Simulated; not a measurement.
input.yaml

```yaml
crystal:
  lattice:
    - [0.0, 2.5673885266, 2.5673885266]
    - [2.5673885266, 0.0, 2.5673885266]
    - [2.5673885266, 2.5673885266, 0.0]
  atoms:
    - { symbol: Th, position: [0.0, 0.0, 0.0] }
hamiltonian:
  xc: lda
  pseudopotentials:
    kind: paw_fr
    paw:
      Th: "pseudopotentials/Th.paw"
basis:
  ecutwfc: 420
  fft_grid_basis: typed
kpoints:
  mp_grid: { grid: [11, 11, 11], shift: [0, 0, 0] }
magnetization:
  noncollinear: true
  spin_orbit: true
scf:
  occupations: { method: fermi_dirac, width: 0.1 }
```

Terminal output

```
Warning: the record states the generating functional pbe (its physics header spells it `PBE`), which answers neither for hamiltonian.xc's functional nor for the lda family's — results may be inconsistent (PPs are generated against a specific XC)
Engine: dft, aarch64-unknown-linux-gnu
Pseudopotentials: kind: paw_fr
Pseudopotential: Th, paw_fr, valence charge 12, recommended cutoff 420 eV (normal) 
Functional definition: SPW92
  exchange = slater_x
  correlation = pw_c
non-collinear run that drives no moment, with spin-orbit: no starting moment large enough to seed its density (crystal.atoms[].spin), no starting occupations that ask for one, no magnetisation constraint and no magnetic field, so the semilocal B_xc is pinned to zero
Crystal: 1 atoms, lattice volume = 33.846 Å³
Basis set: ecut = 420 eV, 645 PW (Γ)
Bands: 20, of which v1, the nominal top of the filled ones, is band 12 counted from 1 (11 counted from 0)
Symmetry: 48 space group operations + 48 with time reversal
Magnetic group: BNS 225.117 (UNI 1619), of the structure as read, at distance tolerance 3.2e-5 Å
k-points: 56 of 1331
Projection manifold: j_resolved (fully-relativistic pseudo-atomic orbitals)
Non-local potential: Th, projectors of the file, l = 0: 3, l = 1: 4, l = 2: 4, l = 3: 6
PAW form: soft (Blöchl's): semilocal exchange-correlation on the pseudo side does not see the compensation charge
PAW frozen core: Th, regenerated for the run's functional, and the local potential with it (the file was generated under x = pbe(κ = 0.804, μ = 0.2195149727645171), c = pbe(β = 0.06672455060314922))
PAW one-centre angular grid: Th, 590 points (default); XC on 64 Gauss nodes
Initial density: superposition of atomic densities (chi_scale 0.1, normalization cell)
Initial wavefunctions: pseudopotential atomic-orbital guess
Functional: x = slater, c = lda
SCF iter   1: F=—  HF=-12942.377567 eV  |F-HF|=—  |Δ(HF+E_count)|=         —  Δρ=2.64e-2  dr2=3.73e-1  dr2_m=0.00e0 (ungated)  ethr=3.10e-3  |M|=0.00e0 ∫|m|=0.00e0 μB  |m|>n=0.0e0 m-floor=0.0e0 τ_xc=0.0e0  β_m=0.30  ⟨swp⟩=4.2  Hψ=3066  notcnv=0
SCF iter   2: F=—  HF=-12942.307463 eV  |F-HF|=—  |Δ(HF+E_count)|=   7.01e-2  Δρ=1.97e-2  dr2=2.12e-1  dr2_m=0.00e0 (ungated)  ethr=3.10e-3  |M|=0.00e0 ∫|m|=0.00e0 μB  |m|>n=0.0e0 m-floor=0.0e0 τ_xc=0.0e0  β_m=0.65  ⟨swp⟩=2.2  Hψ=986  notcnv=0
SCF iter   3: F=—  HF=-12942.213439 eV  |F-HF|=—  |Δ(HF+E_count)|=   9.40e-2  Δρ=2.59e-3  dr2=2.04e-3  dr2_m=0.00e0 (ungated)  ethr=1.76e-3  |M|=0.00e0 ∫|m|=0.00e0 μB  |m|>n=0.0e0 m-floor=0.0e0 τ_xc=0.0e0  β_m=0.81  ⟨swp⟩=3.3  Hψ=1321  notcnv=0
SCF iter   4: F=—  HF=-12942.213896 eV  |F-HF|=—  |Δ(HF+E_count)|=   4.57e-4  Δρ=6.92e-4  dr2=2.71e-4  dr2_m=0.00e0 (ungated)  ethr=1.70e-5  |M|=0.00e0 ∫|m|=0.00e0 μB  |m|>n=0.0e0 m-floor=0.0e0 τ_xc=0.0e0  β_m=0.77  ⟨swp⟩=2.0  Hψ=1132  notcnv=0
SCF iter   5: F=—  HF=-12942.213780 eV  |F-HF|=—  |Δ(HF+E_count)|=   1.16e-4  Δρ=5.09e-5  dr2=1.24e-6  dr2_m=0.00e0 (ungated)  ethr=2.25e-6  |M|=0.00e0 ∫|m|=0.00e0 μB  |m|>n=0.0e0 m-floor=0.0e0 τ_xc=0.0e0  β_m=0.83  ⟨swp⟩=2.6  Hψ=909  notcnv=0
SCF iter   6: F=—  HF=-12942.213780 eV  |F-HF|=—  |Δ(HF+E_count)|=   6.87e-7  Δρ=8.12e-6  dr2=3.63e-8  dr2_m=0.00e0 (ungated)  ethr=8.33e-10  |M|=0.00e0 ∫|m|=0.00e0 μB  |m|>n=0.0e0 m-floor=0.0e0 τ_xc=0.0e0  β_m=0.83  ⟨swp⟩=3.0  Hψ=1430  notcnv=0
SCF iter   7: F=-12942.213780 eV  HF=-12942.213780 eV  |F-HF|=2.78e-10  |Δ(HF+E_count)|=   1.19e-8  Δρ=8.51e-7  dr2=3.60e-10  dr2_m=0.00e0 (ungated)  ethr=3.02e-10  |M|=0.00e0 ∫|m|=0.00e0 μB  |m|>n=0.0e0 m-floor=0.0e0 τ_xc=0.0e0  ⟨swp⟩=1.0  Hψ=1753  notcnv=0
SCF 1 converged in 7 iterations: F = -12942.213780 eV  dr2 = 3.60e-10
SCF converged after 7 iterations
Magnetization: |M| = 0.0000 μB,  M = (+0.0000, +0.0000, +0.0000) μB
Absolute magnetization: 0.0000 μB (∫|m|)
  site 0: m = (+0.0000, +0.0000, +0.0000) μB, |m| = 0.0000 μB  (R = 1.50 Å)
Free energy (F): -12942.213780 eV
Harris-Foulkes:  -12942.213780 eV  (|F-HF|=2.78e-10)
Internal energy: -12942.167565 eV  (E = F + TS)
E sigma→0 (E₀):  -12942.190673 eV
Entropy (-TS):   -0.046215 eV (-46.215 meV/atom)
Fermi energy:    14.612645 eV
--- Per-component energies (eV) ---
  E_band       = -17.393757
  E_kinetic    = 226.340254
  E_local      = -343.563605  (includes V_loc(G=0)·N_el)
  E_nonlocal   = 158.419379
  E_hartree    = 84.373900
  E_xc         = -386.742698
  E_vxc        = -178.337263  (∫ρ·V_xc dr)
  E_paw        = -11755.490078  (= ΣΔE_a)
  E_vpaw       = -49.000654  (= ΣTr[D̂ρ^β])
  E_aug_tail   = -0.000001  (compensation charges beyond the density's cutoff)
  E_ewald      = -925.739894
  E_core_change = 0.235178  (= ΣΔE_core)
  E_smearing   = -0.046215  (= −TS)
  E_closure    = 0.000000  (closes the sum)
  Σ components = -12942.213780   (vs F -12942.213780, Δ=0.00e0)
```

The run behind this took 1.7 s (wall time) on 4 threads (processor not recorded). The program was a development build.
